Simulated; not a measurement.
Relaxing Ta6Fe7

Computed with an electronic-structure code, DFT PBE, scalar-relativistic, plane waves, PAW. Cutoff 420 eV, Γ-centred k mesh, Gaussian smearing, collinear spin, first started from parallel moments.

A relaxed cell is given with its space group left out.

```yaml
crystal:
  lattice:
    - [2.42938, 1.40260, 8.93458]
    - [-2.42938, 1.40260, 8.93458]
    - [0.00000, -2.80521, 8.93458]
  atoms:
    - { symbol: Ta, position: [0.83434, 0.83434, 0.83434] }
    - { symbol: Ta, position: [0.16566, 0.16566, 0.16566] }
    - { symbol: Ta, position: [0.65285, 0.65285, 0.65285] }
    - { symbol: Ta, position: [0.34715, 0.34715, 0.34715] }
    - { symbol: Ta, position: [0.54953, 0.54953, 0.54953] }
    - { symbol: Ta, position: [0.45047, 0.45047, 0.45047] }
    - { symbol: Fe, position: [0.00000, 0.00000, 0.00000] }
    - { symbol: Fe, position: [0.40799, 0.90808, 0.90808] }
    - { symbol: Fe, position: [0.90808, 0.90808, 0.40799] }
    - { symbol: Fe, position: [0.90808, 0.40799, 0.90808] }
    - { symbol: Fe, position: [0.59201, 0.09192, 0.09192] }
    - { symbol: Fe, position: [0.09192, 0.09192, 0.59201] }
    - { symbol: Fe, position: [0.09192, 0.59201, 0.09192] }
```

Energies over the elements count from the elements' standard structures at the same level, with no empirical corrections.

Question: What space group does it have?

Answer: R-3m (No. 166). Conventional cell: a = 4.859 Å, c = 26.804 Å. Ta on Wyckoff site c (2 atoms of the primitive cell) has 3 Ta at 2.81 Å, 6 Fe at 2.81–2.86 Å and 6 Ta at 3.09–3.12 Å; Ta on Wyckoff site c (2 atoms of the primitive cell) is coordinated by 12 Fe at 2.76–2.93 Å and 4 Ta at 2.77–2.90 Å; around Ta on Wyckoff site c (2 atoms of the primitive cell) lie 2 Ta at 2.66–2.77 Å, 6 Fe at 2.68 Å and 6 Ta at 3.09–3.12 Å; around Fe on Wyckoff site a (1 atom of the primitive cell) lie 6 Fe at 2.44 Å and 6 Ta at 2.83 Å.

Question: How far does it lie from the elements in energy?

Answer: -0.22 eV/atom.

Question: Is it a metal?

Answer: Yes, bands cross the Fermi level on the 12×12×12 mesh.

Question: What net moment does it keep?

Answer: 0.67 μB per atom, with site moments up to 1.45 μB.

The final run used a 12×12×12 mesh on its 13-atom cell and 0.10 eV smearing. The k mesh leaves about 4 meV/atom of noise in metals. Spin–orbit coupling is left out.

Cost: 3 runs of about 75 core-minutes in all, on AMD EPYC 7R43 (Zen 3) (shared hosts).